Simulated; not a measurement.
Substitutions in Ti₃Al₅

Method: DFT r2SCAN, scalar-relativistic, plane waves, PAW. (500 eV cutoff, 10×10×6 k-mesh, Gaussian smearing of 0.10 eV, no spin polarisation)

Starting point, cell and atoms relaxed:

```yaml
crystal:
  lattice:
    - [3.90163, 0.00000, 0.00000]
    - [0.00000, 4.02272, 0.00000]
    - [0.00000, 0.00000, 8.07057]
  atoms:
    - { symbol: Ti, position: [0.00000, 0.50000, 0.26487] }
    - { symbol: Ti, position: [0.00000, 0.50000, 0.73513] }
    - { symbol: Ti, position: [0.50000, 0.50000, 0.00000] }
    - { symbol: Al, position: [0.00000, 0.00000, 0.00000] }
    - { symbol: Al, position: [0.00000, 0.00000, 0.50000] }
    - { symbol: Al, position: [0.50000, 0.50000, 0.50000] }
    - { symbol: Al, position: [0.50000, 0.00000, 0.24233] }
    - { symbol: Al, position: [0.50000, 0.00000, 0.75767] }
```

Each substitution replaces an element on all its sites; cell and atoms are then relaxed within the symmetry of the start. The crystals needn't be the stable forms of their compositions. Lengths are those of the primitive cell. Mesh and smearing follow each crystal's size and gap, and all runs are without spin polarisation.

Give the relaxed structure after Ti→Ru.

```yaml
crystal:
  lattice:
    - [4.17024, 0.00000, 0.00000]
    - [0.00000, 3.11067, 0.00000]
    - [0.00000, 0.00000, 8.40223]
  atoms:
    - { symbol: Ru, position: [0.00000, 0.50000, 0.26488] }
    - { symbol: Ru, position: [0.00000, 0.50000, 0.73512] }
    - { symbol: Ru, position: [0.50000, 0.50000, 0.00000] }
    - { symbol: Al, position: [0.00000, 0.00000, 0.00000] }
    - { symbol: Al, position: [0.00000, 0.00000, 0.50000] }
    - { symbol: Al, position: [0.50000, 0.50000, 0.50000] }
    - { symbol: Al, position: [0.50000, 0.00000, 0.23364] }
    - { symbol: Al, position: [0.50000, 0.00000, 0.76636] }
```
Symmetry: Pmmm, No. 47, orthorhombic system. The conventional cell has a = 3.111 Å, b = 4.170 Å, c = 8.402 Å, α = 90.00°, β = 90.00°, γ = 90.00°. Ru (site symmetry mm2) is surrounded by 10 Al at 2.51 to 2.87 Å. Around Ru (site symmetry mmm) lie 8 Al at 2.50 to 2.60 Å. Al (site symmetry mmm) is surrounded by 8 Ru at 2.60 to 2.72 Å and 4 Al at 2.86 Å. Around Al (site symmetry mmm) lie 4 Ru at 2.51 Å and 4 Al at 2.60 Å. Around Al (site symmetry mmm) lie 8 Al at 2.60 to 2.73 Å and 4 Ru at 2.87 Å. Around Al (site symmetry mm2) lie 6 Ru at 2.50 to 2.61 Å and 4 Al at 2.73 to 2.86 Å.

Of two of the runs behind this (r2SCAN cell relaxation; inputs of 8 atoms), the shorter took 70 s of wall time and the longer 2.2 min, on 2 threads of virtual AMD Turin (Zen 5). Launch command: `dft run input.yaml --threads 2 --pin off --max-ram 5120MiB --backend cpu --events-out ev --progress --plain --runs-dir out`. The hosts were shared, so the times are rough. The program was a development build.
